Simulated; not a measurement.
An input for the program (ZnNi):

Contents of input.yaml:

```yaml
crystal:
  lattice:
    - [2.6786855811, 0.0, 0.0]
    - [0.0, 2.6786855811, 0.0]
    - [0.0, 0.0, 3.1259004875]
  atoms:
    - { symbol: Zn, position: [0.5, 0.5, 0.5] }
    - { symbol: Ni, position: [0.0, 0.0, 0.0], spin: 1.0 }
kpoints:
  mp_grid: { grid: [10, 10, 8] }
scf:
  occupations: { method: fermi_dirac, width: 0.025 }
hamiltonian:
  xc: pbesol
  dispersion: d3bj
  pseudopotentials: { kind: all_electron, datasets: crystal }
  hubbard:
    occupation_matrices:
      s1_up:
        matrix:
          - [0.98, 0.0, 0.0, 0.0, 0.0]
          - [0.0, 0.98, 0.0, 0.0, 0.0]
          - [0.0, 0.0, 0.98, 0.0, 0.0]
          - [0.0, 0.0, 0.0, 0.98, 0.0]
          - [0.0, 0.0, 0.0, 0.0, 0.98]
      s1_down:
        matrix:
          - [0.98, 0.0, 0.0, 0.0, 0.0]
          - [0.0, 0.98, 0.0, 0.0, 0.0]
          - [0.0, 0.0, 0.02, 0.0, 0.0]
          - [0.0, 0.0, 0.0, 0.98, 0.0]
          - [0.0, 0.0, 0.0, 0.0, 0.02]
    sites:
      - { site: 1, l: d, u_eff: 7, starting_ns: [{ spin: up, occupation_matrix: s1_up }, { spin: down, occupation_matrix: s1_down }] }
    double_counting: amf
    projectors: augmentation-sphere
magnetization:
  spin_polarized: true
  initial_magnetization: 1.0
  spin_locking: { lock_magnetization: hard }
output:
  forces: true
  stress: true
  eigenvalues: true
  dos: { projected: false, de: 0.1, e_range: [-20, 10] }
```

Potentials or basis: all-electron PAW datasets made for the crystal.

Run with:

```sh
$ dft run input.yaml --threads 2 --pin off --max-ram 6144MiB --backend cpu --events-out ev --progress --plain --runs-dir out
```

**Question.** Does this run start?

**Answer.** The run stopped without a result. It printed:

Output:

```text
Error: hamiltonian.pseudopotentials.datasets: crystal, beside a feature not held to (output.dos, beside hamiltonian.hubbard) — the datasets of this kind: all_electron run are made for its crystal, and no such run has been held to what stands beside, or a reason given rules it out; change each as told or leave it out, or set another kind (and leave the keys of all_electron out)
```

The run behind this (2 atoms in its input) lasted 0.52 s of wall time on 2 threads of Arm Neoverse V1, with a peak memory of 0.16 GiB. The host was shared with other jobs. The program was a development build.
